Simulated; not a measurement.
# LaAgSb2 (P4/nmm): equation of state

An exercise on one series of results from a longer session: the logs are not shown, and one member is left open.

Method: DFT r²SCAN, scalar-relativistic, plane waves, PAW.

**The structure to begin with**

The structure is tetragonal, space group P4/nmm (No. 129). Conventional cell: a = 4.403 Å, b = 4.403 Å, c = 11.093 Å, α = 90.00°, β = 90.00°, γ = 90.00°. La (site symmetry 4mm) has 8 Sb at 3.28 to 3.44 Å and 4 Ag at 3.64 Å as nearest neighbours. Ag (site symmetry -4m2) is surrounded by 4 Sb at 2.88 Å and 4 Ag at 3.11 Å. Sb (site symmetry 4mm) has 4 Ag at 2.88 Å and 4 La at 3.28 Å as nearest neighbours. Sb (site symmetry -4m2) has 4 Sb at 3.11 Å and 4 La at 3.44 Å as nearest neighbours.

As a file:

```cif
data_structure
_symmetry_space_group_name_H-M 'P4/nmm:1'
_symmetry_Int_Tables_number 129
_cell_length_a 4.4033
_cell_length_b 4.4033
_cell_length_c 11.0932
_cell_angle_alpha 90.000
_cell_angle_beta 90.000
_cell_angle_gamma 90.000
_cell_volume 215.09
loop_
_atom_site_label
_atom_site_type_symbol
_atom_site_symmetry_multiplicity
_atom_site_Wyckoff_symbol
_atom_site_fract_x
_atom_site_fract_y
_atom_site_fract_z
_atom_site_occupancy
La1 La 2 c 0.00000 0.50000 0.26183 1
Ag1 Ag 2 a 0.00000 0.00000 0.00000 1
Sb1 Sb 2 c 0.00000 0.50000 0.83253 1
Sb2 Sb 2 b 0.00000 0.00000 0.50000 1
```

An earlier run at r²SCAN left this cell at 26.886 Å³/atom and 0.01 GPa (8×8×4 mesh).

Volume factors to run: 0.980, 1.020, 0.960, 1.040.

The first run:

The input, input.yaml:

```yaml
crystal:
  lattice:
    - [4.3737634662, 0.0, 0.0]
    - [0.0, 4.3737634662, 0.0]
    - [0.0, 0.0, 11.0187273542]
  atoms:
    - { symbol: La, position: [0.0, 0.5, 0.2618323252] }
    - { symbol: La, position: [0.5, 0.0, 0.7381676748] }
    - { symbol: Ag, position: [0.0, 0.0, 0.0] }
    - { symbol: Ag, position: [0.5, 0.5, 0.0] }
    - { symbol: Sb, position: [0.0, 0.5, 0.8325318641] }
    - { symbol: Sb, position: [0.5, 0.0, 0.1674681359] }
    - { symbol: Sb, position: [0.0, 0.0, 0.5] }
    - { symbol: Sb, position: [0.5, 0.5, 0.5] }
basis:
  ecutwfc: 500
  ecutrho_ratio: 4
kpoints:
  mp_grid: { grid: [8, 8, 4] }
hamiltonian:
  xc: r2scan
scf:
  occupations: { method: gaussian, width: 0.05 }
output:
  forces: true
  stress: true
  eigenvalues: true
relax:
  f_tol: 0.01
  max_steps: 40
  cell: { stress_tol: 0.1, fix: [volume] }
```

Run with:

```sh
> dft run input.yaml --threads 4 --pin off --max-ram 10240MiB --backend cpu --events-out ev --progress --plain --runs-dir out
```

Among the steps run: Volume × 0.980; Volume × 1.020; At 0.960 of the relaxed volume; Volume × 1.040.

One of the session's tables, all rows but one given; the rest of the session is left out.

It belongs to the step «Energy and pressure against volume». 

| volume (Å³/atom) | energy (meV/atom) | pressure (GPa) |
| --- | --- | --- |
| 25.811 | 9.37 | 2.89 |
| 26.348 | ? | ? |
| 26.886 | 0.00 | 0.01 |
| 27.424 | 2.04 | -1.21 |
| 27.961 | 7.97 | -2.30 |

**Question.** Estimate the row for volume (Å³/atom) = 26.348.

Worked estimate for «energy (meV/atom)». A straight line through the neighbours (25.811, 9.37) and (26.886, 0.00) gives 9.37 + (0.00 − 9.37) × (26.348 − 25.811) / (26.886 − 25.811) = 4.69; a parabola fitted to 3 rows on both sides gives 2.45.

**Answer.** energy (meV/atom): 2.28; pressure (GPa): 1.37. In «energy (meV/atom)» the line misses by +2.41 and the parabola by +0.17.

Wall-clock times with 8 atoms in the input, where recorded: r2SCAN single point, 88 s; r2SCAN fixed-volume relaxation (4 runs), 71 to 96 s each. They ran on 4 threads of AMD EPYC 7B13 (Zen 3). This isn't a like-for-like benchmark. The hosts were shared with other jobs. The program was a development build.
